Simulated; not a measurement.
Input of a run:

File input.yaml:

```yaml
crystal:
  lattice:
    - [2.1609687617, 1.2476358963, 10.5855712543]
    - [-2.1609687617, 1.2476358963, 10.5855712543]
    - [0.0, -2.4952717926, 10.5855712543]
  atoms:
    - { symbol: Bi, position: [0.39172124, 0.39172124, 0.39172124] }
    - { symbol: Bi, position: [0.60827876, 0.60827876, 0.60827876] }
    - { symbol: Te, position: [0.78040487, 0.78040487, 0.78040487] }
    - { symbol: Te, position: [0.21959513, 0.21959513, 0.21959513] }
    - { symbol: Se, position: [0.0, 0.0, 0.0] }
kpoints:
  mp_grid: { grid: [7, 7, 7] }
scf:
  occupations: { method: fermi_dirac, width: 0.05 }
hamiltonian:
  xc: pbe
  pseudopotentials:
    kind: all_electron
    lapw: { basis_error: 0.002 }
    dirac_shells: { Bi: ["4p", "4d"], Se: ["3p"], Te: ["3p", "3d"] }
output:
  forces: true
  stress: true
  eigenvalues: true
```

Potentials or basis: all-electron LAPW, inner shells corrected to Dirac's equation.

Launch:

```bash
$ dft run input.yaml --threads 4 --pin off --max-ram 12288MiB --backend cpu --events-out ev --progress --plain --runs-dir out
```

**Question.** What does it give for the band gap on the k mesh?

**Answer.** 0.47 eV, direct.

**Question.** Estimate the pressure.

**Answer.** 0.9 GPa.

Forces on the atoms (eV/Å):
```
Bi   0.000  0.000 -0.052
Bi   0.000  0.000  0.052
Te   0.000  0.000  0.144
Te   0.000  0.000 -0.144
Se   0.000  0.000  0.000
```

Caveat: spin-orbit coupling is left out, which as a rule narrows the gap of such compounds by several tenths of an eV; an odd mesh through Γ misses points on the zone boundary, where band edges often lie.

Time and hardware: the PBE single point behind this (5 atoms in its input) needed 47 s of wall time on 4 threads of Arm Neoverse N1, with a peak memory of 0.98 GiB. The host was shared, so the time is rough. The program was a development build.
